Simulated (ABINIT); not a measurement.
Wanted: the native input for an ABINIT 10.8.3 (patched build) run.

```
Task                : single point
Functional          : PBE
Potentials or basis : JTH PAW PBE v2.0
Cutoff              : 707 eV
k mesh              : 7 × 7 × 7
Occupations         : fermi-dirac, width 0.05 eV
Spin                : no spin polarisation
Fine-grid cutoff    : 1306.15 eV
```

SnS:

```
Sn S
1.0
     2.07400   -5.74000    0.00000
     2.07400    5.74000    0.00000
     0.00000    0.00000    4.17700
Sn S
2 2
Direct
  0.12000 0.88000 0.75000
  0.88000 0.12000 0.25000
  0.34900 0.65100 0.75000
  0.65100 0.34900 0.25000
```

Measurements of this composition are mostly on another form, of space group No. 62.

The input as run:

run.abi

```
pp_dirpath "./"
pseudos "Sn.GGA_PBE-JTH.xml, S.GGA_PBE-JTH.xml"

acell 3*1.0
rprim
     3.9192919825   -10.8470279554     0.0000000000
     3.9192919825    10.8470279554     0.0000000000
     0.0000000000     0.0000000000     7.8933860226
ntypat 2
znucl 50 16
natom 4
typat 1 1 2 2
xred
     0.1200000000     0.8800000000     0.7500000000
     0.8800000000     0.1200000000     0.2500000000
     0.3490000000     0.6510000000     0.7500000000
     0.6510000000     0.3490000000     0.2500000000
chkprim 0
chksymtnons 0
tolsym 1.0e-6

ecut 26.0
pawecutdg 48.0
pawxcdev 0

kptopt 1
ngkpt 7 7 7
nshiftk 1
shiftk 0.0 0.0 0.0

ixc 11

nband 24
occopt 3
tsmear 0.05 eV

nstep 100
tolvrs 1.0e-9

iomode 3
prtwf 0
prtden 0
prteig 0
prtebands 0
```

Potentials or basis: JTH PAW PBE v2.0.

Run with:

```sh
$ abinit run.abi > log 2>&1
```

It gave:

The pressure is -1.6 GPa, the largest force is 0.404 eV/Å and the band gap on the k mesh is 0.84 eV, indirect (least direct gap 0.98 eV). The valence electrons inside the program's atomic spheres are Sn 11.75; S 3.53.

Caveat: spin-orbit coupling is left out, which moves the levels of the heavy elements; an odd mesh through Γ misses points on the zone boundary, where band edges often lie; the cell was measured hot, at 905 K.

Wall time 5 min on 1 thread of Arm Neoverse V1 (shared host), peak memory 0.34 GiB.
